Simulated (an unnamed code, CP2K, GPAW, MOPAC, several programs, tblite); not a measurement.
# What each method gives for Rb₂Te (Fm-3m)

A 3-atom cell of Rb₂Te (Fm-3m) from a materials database, relaxed with r2SCAN in the unnamed code, was computed with several methods. The symmetry is Fm-3m (No. 225, cubic); a = 8.552 Å in the conventional setting, 52.13 Å³ an atom. Rb is surrounded by 4 Te at 3.70 Å; Te is surrounded by 8 Rb at 3.70 Å. (Simulation; spin polarisation is off.)

Space group Fm-3m (No. 225). a = 8.552 Å, b = 8.552 Å, c = 8.552 Å, α = 90.00°, β = 90.00°, γ = 90.00°

| atom | site | symmetry | x | y | z |
| --- | --- | --- | --- | --- | --- |
| Rb | 8c | -43m | 0.2500 | 0.7500 | 0.7500 |
| Te | 4a | m-3m | 0.0000 | 0.0000 | 0.0000 |

Gaps and times are for a single point on this cell; volume and bulk modulus come from each method's own relaxation or energy curve at fixed shape. Times are rough, from shared hosts (Intel Xeon Platinum 8488C), and each method has its own mesh and cell size. PM6 (MOPAC) and GFN1-xTB (tblite): levels, charges or heat of formation failed a check of plausibility, so no values are given. PM6 (MOPAC), PM7 (MOPAC), GFN1-xTB (tblite) treat a cluster of cells at its zone centre, which samples few k points: where these miss a band edge, the gap comes out too large for that reason alone. Gaps from k meshes are read at a limited set of points (mesh, symmetry points, PBE's band edges), so each method's own least gap may be somewhat smaller. xTB and the PM methods were fitted mostly to molecules, and can miss a solid's gap by electronvolts. Minimal bases can be far off for gaps. GLLB-SC's gap includes the derivative discontinuity. d marks a direct gap, i an indirect one (no mark: not told apart), a dash a value that wasn't computed or didn't pass its checks.

| method | kind | gap (eV) | own volume (Å³/atom) | bulk modulus (GPa) | atoms computed | processor time |
| --- | --- | --- | --- | --- | --- | --- |
| PM7 (MOPAC) | semi-empirical | 6.28 | – | – | 12 | – |
| PM6 (MOPAC) | semi-empirical | – | – | – | 12 | – |
| GFN1-xTB (tblite) | tight binding | – | – | – | 12 | – |
| light PBE (260 eV and a coarse mesh) | light plane-wave | 1.88 i | – | – | 3 | 0.86 s |
| PBE | semilocal | 1.91 i | 53.04 | 11 | 3 | 3 s |
| r2SCAN | semilocal | 2.29 i | 52.13 | 12 | 3 | 7.1 s |
| PBE/SZV (CP2K) | small basis | 0.69 i | 56.73 | 11 | 3 | – |
| PBE/single zeta (GPAW) | small basis | 1.43 d | – | – | 3 | – |
| GLLB-SC (GPAW) | model potential | 4.91 | – | – | 3 | – |
| PBE/DZVP (CP2K) | small basis | 1.92 i | 54.00 | 11 | 3 | – |

Against r2SCAN (2.29 eV) and with closed or daggered gaps left aside, the nearest gap at the points sampled is that of PBE/DZVP (CP2K) (-0.37 eV) and the farthest that of PM7 (MOPAC) (+3.99 eV). r2SCAN is only a yardstick of convenience: semilocal gaps usually lie below measured ones, which GLLB-SC and hybrids aim to mend.

Volumes against r2SCAN's: PBE +1.7 %, PBE/SZV (CP2K) +8.8 %, PBE/DZVP (CP2K) +3.6 %.

Runs without a result: GFN2-xTB (tblite) (single point).

Spin-orbit coupling is left out, which matters wherever the heavy atoms make up the band edges.
